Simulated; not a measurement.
The system is SiRu.

```
CELL_PARAMETERS angstrom
2.91612 0.00000 0.00000
0.00000 2.91612 0.00000
0.00000 0.00000 2.91612
ATOMIC_POSITIONS crystal
Ru 0.00000 0.00000 0.00000
Si 0.50000 0.50000 0.50000
```

The cell comes from a database or a generator and needn't be the stable form of this composition.

- Program: an electronic-structure code
- Task: relaxation of cell and atoms
- Functional: PBE
- Potentials or basis: built-in PAW
- Cutoff: 420 eV (not typed: the program's choice for these potentials)
- k mesh: 9 × 9 × 9
- Occupations: fermi-dirac, width 0.05 eV
- Spin: no spin polarisation

At the start: volume 12.40 Å³/atom.

**Question.** How do energy, volume and symmetry change on relaxing?

**Answer.** It ends after 4 steps and the volume is 12.67 Å³/atom (+2.1 %); space group Pm-3m (No. 221, to 0.05 Å).

Step by step:
| step | energy change (eV) | largest force (eV/Å) | volume (Å³) |
| --- | --- | --- | --- |
| 1 | 0.0000 | 0.0000 | 24.80 |
| 2 | -0.0089 | 0.0000 | 25.41 |
| 3 | -0.0091 | 0.0000 | 25.33 |
| 4 | -0.0093 | 0.0000 | 25.33 |

Final structure:
```
Ru Si
1.0
     2.93686    0.00000    0.00000
     0.00000    2.93686    0.00000
     0.00000    0.00000    2.93686
Ru Si
1 1
Cartesian
  0.0000 0.0000 0.0000
  1.4684 1.4684 1.4684
```

Caveat: the plane-wave basis is chosen anew once the cell has moved, so the energies of steps on either side of that aren't comparable.

Cost: the PBE cell relaxation behind this (2 atoms in its input) took 1.8 s (wall time) on 2 threads of Arm Neoverse V2, with a peak memory of 0.28 GiB. Command: `dft run input.yaml --threads 2 --pin off --max-ram 5632MiB --backend cpu --events-out ev --progress --plain --runs-dir out`. The host was shared, so the time is rough. The program was a development build.
